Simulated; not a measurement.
**TaS2: response to strain**

Aim: deform TaS2 (zz strain of -3 %) and compute stress, forces and field gradients with LAPW, PAW and all-electron datasets made for the crystal.

Method: DFT PBE, scalar-relativistic.

### 1 The starting structure

Symmetry: P-3m1, No. 164, trigonal system. The conventional cell has a = 3.350 Å, b = 3.350 Å, c = 5.860 Å, α = 90.00°, β = 90.00°, γ = 120.00°. Ta (site symmetry -3m) has 6 S at 2.43 Å as nearest neighbours. S (site symmetry 3m) is surrounded by 3 Ta at 2.43 Å.

As a file:

```cif
data_structure
_symmetry_space_group_name_H-M 'P-3m1'
_symmetry_Int_Tables_number 164
_cell_length_a 3.3500
_cell_length_b 3.3500
_cell_length_c 5.8600
_cell_angle_alpha 90.000
_cell_angle_beta 90.000
_cell_angle_gamma 120.000
_cell_volume 56.95
loop_
_atom_site_label
_atom_site_type_symbol
_atom_site_symmetry_multiplicity
_atom_site_Wyckoff_symbol
_atom_site_fract_x
_atom_site_fract_y
_atom_site_fract_z
_atom_site_occupancy
Ta1 Ta 1 a 0.00000 0.00000 0.00000 1
S1 S 2 d 0.33333 0.66667 0.25000 1
```

The file gives the conventional cell by its symmetry; the runs use the cell typed in the input.

Atoms are numbered in the order of the input: Ta1, S2, S3.

### 2 After the deformation

Space group P-3m1 before, P-3m1 after.

### 3 LAPW, all electrons

Input file input.yaml:

```yaml
crystal:
  lattice:
    - [3.3500021206, 0.0, 0.0]
    - [-1.6750010603, 2.9011869392, 0.0]
    - [0.0, 0.0, 5.6842]
  atoms:
    - { symbol: Ta, position: [0.0, 0.0, 0.0] }
    - { symbol: S, position: [0.3333333333, 0.6666666667, 0.25] }
    - { symbol: S, position: [0.6666666667, 0.3333333333, 0.75] }
kpoints:
  mp_grid: { grid: [9, 9, 5] }
  band_path:
    path:
      - [0.0, 0.0, 0.0]
      - [0.5, 0.0, 0.0]
      - [0.3333333333, 0.3333333333, 0.0]
      - [0.0, 0.0, 0.0]
      - [0.0, 0.0, 0.5]
      - [0.5, 0.0, 0.5]
      - [0.3333333333, 0.3333333333, 0.5]
      - [0.0, 0.0, 0.5]
      - [0.5, 0.0, 0.5]
    npoints: 5
scf:
  occupations: { method: fermi_dirac, width: 0.03 }
hamiltonian:
  xc: pbe
  pseudopotentials: { kind: all_electron, lapw: { basis_error: 0.001 } }
output:
  forces: true
  stress: true
  eigenvalues: true
```

On the command line:

```bash
$ dft run input.yaml --threads 1 --pin off --max-ram 6144MiB --backend cpu --events-out ev --progress --plain --runs-dir out
```

### 4 Frozen-core PAW

Input file input.yaml:

```yaml
crystal:
  lattice:
    - [3.3500021206, 0.0, 0.0]
    - [-1.6750010603, 2.9011869392, 0.0]
    - [0.0, 0.0, 5.6842]
  atoms:
    - { symbol: Ta, position: [0.0, 0.0, 0.0] }
    - { symbol: S, position: [0.3333333333, 0.6666666667, 0.25] }
    - { symbol: S, position: [0.6666666667, 0.3333333333, 0.75] }
kpoints:
  mp_grid: { grid: [9, 9, 5] }
scf:
  occupations: { method: fermi_dirac, width: 0.03 }
hamiltonian:
  xc: pbe
  pseudopotentials: { kind: paw }
output:
  forces: true
  stress: true
  eigenvalues: true
  efg: { contact_densities: true }
```

### 5 Datasets made for this crystal

Edit input.yaml of step 4 so:

```diff
@@ -15,3 +15,3 @@
   xc: pbe
-  pseudopotentials: { kind: paw }
+  pseudopotentials: { kind: all_electron, datasets: crystal }
 output:
```

(Steps that only read results are left out.)

Before running it: what results should come out? Wanted: pressure; largest shear or deviatoric stress.

**Answer**, as computed:

```
                                 quantity                                              value
                                 pressure  LAPW 14.16, PAW 14.21, crystal datasets 14.16 GPa
largest shear or deviatoric stress (LAPW)                                           5.04 GPa
```

In words: The largest part of the stress beyond the pressure is 5.04 GPa in size, in the zz component; the atoms are carried along and not relaxed. No run of the undeformed cell stands beside it, so the pressure holds what the given cell had before the change. PAW: stress within 0.06 GPa of LAPW, forces within 8 meV/Å. Crystal datasets: stress within 0.01 GPa of LAPW, forces within 1 meV/Å. Spin-orbit coupling is left out, though the cell holds Ta; in elements this heavy it can shift bands and gaps by tenths of an eV. TaS2 has an odd count of electrons, so a run without spin can force a false metal and spoil its energy.

Time and hardware: 3 timed runs behind this (inputs of 3 atoms) took 2.4 to 18 s of wall time each, on one thread of Intel Xeon 6975P-C (Granite Rapids). The hosts were shared, and the program was a development build.
